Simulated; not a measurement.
Relaxed structure of H2S on the (001) surface of WSe$_{2}$, one molecule per 37.2 Å² (the molecule's atoms stand last):

```xyz
27
Lattice="6.5581 0.0000 0.0000 -3.2790 5.6794 0.0000 0.0000 0.0000 29.7895" Properties=species:S:1:pos:R:3 pbc="T T T"
Se    0.0000    1.8931    8.0000
Se   -1.6395    4.7329    8.0000
Se    3.2790    1.8931    8.0000
Se    1.6395    4.7329    8.0000
W     1.6395    0.9466    9.6844
W     0.0000    3.7863    9.6844
W     4.9185    0.9466    9.6844
W     3.2790    3.7863    9.6844
Se    0.0000    1.8931   11.3687
Se   -1.6395    4.7329   11.3687
Se    3.2790    1.8931   11.3687
Se    1.6395    4.7329   11.3687
Se    1.6397    0.9518   14.3992
Se   -0.0014    3.7952   14.3966
Se    4.9154    0.9515   14.4005
Se    3.2785    3.7934   14.4012
W    -0.0008    1.9031   16.0796
W    -1.6389    4.7381   16.0879
W     3.2769    1.9013   16.0859
W     1.6371    4.7364   16.0866
Se    1.6330    0.9565   17.7665
Se   -0.0009    3.7890   17.7737
Se    4.9209    0.9547   17.7666
Se    3.2784    3.7932   17.7759
S     2.7013    0.1017   21.0483
H     3.5728   -0.4864   21.9023
H     3.7101    0.6186   20.3081
```

Computed with DFT PBE+D3(BJ), scalar-relativistic, plane waves, PAW. Cutoff 420 eV; k points 3×3×1 on the computed 27-atom cell (Γ-centred); Gaussian smearing, width 0.05 eV; no spin polarisation. The cell repeats along c with a dipole correction in the vacuum.

The slab and the molecular layer are also computed alone at these places.

Q: How does the adsorption energy per molecule split into interaction and deformation?

A: E_ads = -0.238 eV: interaction of the rigid parts -0.230 eV, deformation of the slab +0.008 eV, deformation of the molecule with its lateral interactions -0.016 eV.

Q: How much charge moves across the plane at z = 19.04 Å, midway between slab and molecule?

A: No net charge (under 0.01 e); half the integral of |Δρ| is 0.05 e.

Q: How does the density difference (whole less rigid parts, positive where electrons gather), summed over the plane, run along c?

A:
```
z (Å)  Δρ (e/Å)
 6.11     0.000
 6.40     0.000
 6.70     0.000
 6.85     0.000
 7.15     0.000
 7.45     0.000
 7.75     0.000
 7.89     0.000
 8.19     0.000
 8.49     0.000
 8.79     0.000
 8.94     0.000
 9.23     0.000
 9.53     0.000
 9.83     0.000
10.13     0.000
10.28     0.000
10.58     0.000
10.87     0.000
11.17     0.000
11.32     0.000
11.62     0.000
11.92     0.000
12.21     0.000
12.36     0.000
12.66     0.000
12.96     0.000
13.26     0.000
13.55     0.000
13.70     0.000
14.00    -0.001
14.30    -0.001
14.60     0.000
14.75     0.000
15.04     0.001
15.34     0.000
15.64     0.000
15.79     0.000
16.09     0.002
16.38     0.002
16.68    -0.001
16.83    -0.003
17.13    -0.004
17.43     0.000
17.72     0.003
18.02     0.002
18.17     0.000
18.47    -0.004
18.77    -0.001
19.07     0.005
19.21     0.007
19.51     0.007
19.81     0.002
20.11    -0.004
20.26    -0.006
20.55    -0.004
20.85    -0.001
21.15    -0.003
21.45    -0.005
21.60    -0.004
21.90     0.000
22.19     0.002
22.49     0.002
22.64     0.001
22.94     0.001
23.24     0.001
23.53     0.000
23.68     0.000
23.98     0.000
24.28     0.000
```

Wall time of the runs, where recorded: PBE+D3(BJ) cell relaxation (6 atoms), 20 s on 4 threads; PBE+D3(BJ) single point (3 runs, 3 to 27 atoms), 1.8 to 36 s each on 4 threads; PBE+D3(BJ) relaxation (4 runs, 3 to 27 atoms), 29 s to 14 min each on 1 to 4 threads. They ran on Arm Neoverse V2 or Intel Xeon Platinum 8488C (Sapphire Rapids), where recorded. Launch command of the longest: `dft run input.yaml --threads 4 --pin off --max-ram 10240MiB --backend cpu --events-out ev --progress --plain --runs-dir out`. This isn't a like-for-like benchmark. Some hosts were shared with other jobs. The program was a development build.
